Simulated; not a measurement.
# Al₃Ag: what symmetry allows forces and stress to be

```
CELL_PARAMETERS angstrom
4.08151 0.00000 0.00000
0.00000 4.08151 0.00000
0.00000 0.00000 4.08151
ATOMIC_POSITIONS crystal
Al 0.00000 0.50000 0.50000
Al 0.50000 0.00000 0.50000
Al 0.50000 0.50000 0.00000
Ag 0.03675 0.00000 0.00000
```

Theory: DFT PBE, scalar-relativistic, plane waves, PAW.

Settings: cutoff 420 eV, Γ-centred mesh 10×10×10 on the computed 4-atom cell, Gaussian smearing of 0.10 eV; no spin polarisation.

This distorted cell has space group P4mm, with 8 operations.

Problem. Without a calculation: in which directions can each atom feel a force?

Solution. A force must be left unchanged by every operation that keeps its atom in place, so it lies in the space that those operations leave fixed. Atoms that the group maps onto each other feel forces of one size.
| atom | site symmetry | operations at the site | equivalent to atom | allowed force (Cartesian) |
| --- | --- | --- | --- | --- |
| Al1 | 4mm | 8 | 1 | along (1.00, 0.00, 0.00) |
| Al2 | 2mm. | 4 | 2 | along (1.00, 0.00, 0.00) |
| Al3 | 2mm. | 4 | 2 | along (1.00, 0.00, 0.00) |
| Ag4 | 4mm | 8 | 4 | along (1.00, 0.00, 0.00) |

That leaves 3 independent force components of 12, tied by 1 condition that the forces sum to zero, so 2 remain. A relaxation in this cell that keeps the symmetry moves the atoms in these directions alone.

Problem. And the stress tensor?

Solution. It must be invariant under the point group, which leaves 2 independent components: yz, xz, xy vanish; yy = zz.

Problem. Do the computed values obey this?

Solution. Yes. Forces (eV/Å):
```
Al1 -0.147  0.000  0.000
Al2  0.244  0.000  0.000
Al3  0.244  0.000  0.000
Ag4 -0.341  0.000  0.000
```

Stress (GPa, compression positive, xx yy zz yz xz xy): 0.22 0.11 0.11 0.00 0.00 0.00. The program imposes the same operations on density, forces and stress, so this confirms the analysis and is no independent test of the calculation.

Timing: the PBE single point behind this (4 atoms in its input) took 21 s of wall time on one thread (processor not recorded). Launch command: `dft run input.yaml --threads 1 --pin off --max-ram 1331MiB --backend cpu --events-out ev --progress --plain --runs-dir out`. The program was a development build.
